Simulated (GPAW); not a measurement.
Crystal: FePt (Tetraferroplatinum).

```
Pt Fe
1.0
     2.72350    0.00000    0.00000
     0.00000    2.72350    0.00000
     0.00000    0.00000    3.72000
Pt Fe
1 1
Direct
  0.50000 0.50000 0.50000
  0.00000 0.00000 0.00000
```

* Program: GPAW 26.7.0
* Task: relaxation of cell and atoms
* Functional: PBE
* Potentials or basis: GPAW PAW data sets (gpaw-data 1.2.1)
* Cutoff: 600 eV
* Basis: pw
* k mesh: 7 × 7 × 5
* Occupations: fermi-dirac, width 0.05 eV
* Spin: collinear spin, ferromagnetic start
* Starting moments: [0.0, 3.0] μB

At the start: pressure 4.3 GPa; volume 13.80 Å³/atom.

Problem. Where does the relaxation end?

Solution. Over 9 steps the energy falls by 3.9 meV/atom and the volume is 14.10 Å³/atom (+2.2 %); space group P4/mmm (No. 123, to 0.05 Å); moment 3.33 μB per cell.

The path:
| step | energy change (eV) | largest force (eV/Å) | pressure (GPa) | volume (Å³) |
| --- | --- | --- | --- | --- |
| 1 | 0.0000 | 0.0000 | 4.34 | 27.59 |
| 2 | -0.0036 | 0.0000 | 3.15 | 27.75 |
| 3 | -0.0073 | 0.0000 | 1.15 | 28.02 |
| 4 | -0.0074 | 0.0000 | -1.06 | 28.33 |
| 5 | -0.0074 | 0.0000 | -0.99 | 28.32 |
| 6 | -0.0075 | 0.0000 | -0.86 | 28.31 |
| 7 | -0.0076 | 0.0000 | -0.67 | 28.28 |
| 8 | -0.0078 | 0.0000 | -0.44 | 28.24 |
| 9 | -0.0078 | 0.0000 | -0.18 | 28.21 |

Final structure:
```yaml
crystal:
  lattice:
    - [2.74257, 0.00000, 0.00000]
    - [0.00000, 2.74257, 0.00000]
    - [0.00000, 0.00000, 3.75018]
  atoms:
    - { symbol: Pt, position: [0.50000, 0.50000, 0.50000] }
    - { symbol: Fe, position: [0.00000, 0.00000, 0.00000] }
```

Caveat: each step starts from the last one's moments, so a moment once lost doesn't come back; the real-space grid changes only in steps as the cell moves.

The PBE cell relaxation behind this (2 atoms in its input) took 4.3 min of wall time on one thread of Arm Neoverse V1. The host was shared with other jobs.
